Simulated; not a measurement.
A plane-wave DFT run (scalar-relativistic PAW potentials unless the input names others): input and command.

```yaml
crystal:
  lattice:
    - [6.015052461, 0.0, 0.0]
    - [0.0, 6.7637198151, 0.0]
    - [0.0, 0.0, 3.254328734]
  atoms:
    - { symbol: Sb, position: [0.1816266976, 0.3579248916, 0.0] }
    - { symbol: Sb, position: [0.8183733024, 0.6420751084, 0.0] }
    - { symbol: Sb, position: [0.6816266976, 0.1420751084, 0.5] }
    - { symbol: Sb, position: [0.3183733024, 0.8579248916, 0.5] }
    - { symbol: Os, position: [0.0, 0.0, 0.0] }
    - { symbol: Os, position: [0.5, 0.5, 0.5] }
basis:
  ecutwfc: 420
kpoints:
  mp_grid: { grid: [6, 6, 12] }
hamiltonian:
  xc: pbe
scf:
  occupations: { method: gaussian, width: 0.02 }
  max_iter: "yes please"
output:
  forces: true
  eigenvalues: true
  stress: true
```

```bash
dft run input.yaml --threads 1 --pin off --max-ram 2560MiB --backend cpu --events-out ev --progress --plain --runs-dir out
```

Task: Will this input run?

Result: The program refuses it, because of a value of the wrong type (scf.max_iter: not typed → "yes please"). Without that key it is accepted.

Abridged log:
```
Error: YAML parse error: error: line 21 column 13: invalid u64
  --> <input>:21:13
   |
19 | scf:
20 |   occupations: { method: gaussian, width: 0.02 }
21 |   max_iter: "yes please"
   |             ^ invalid u64
22 | output:
23 |   forces: true
   |
```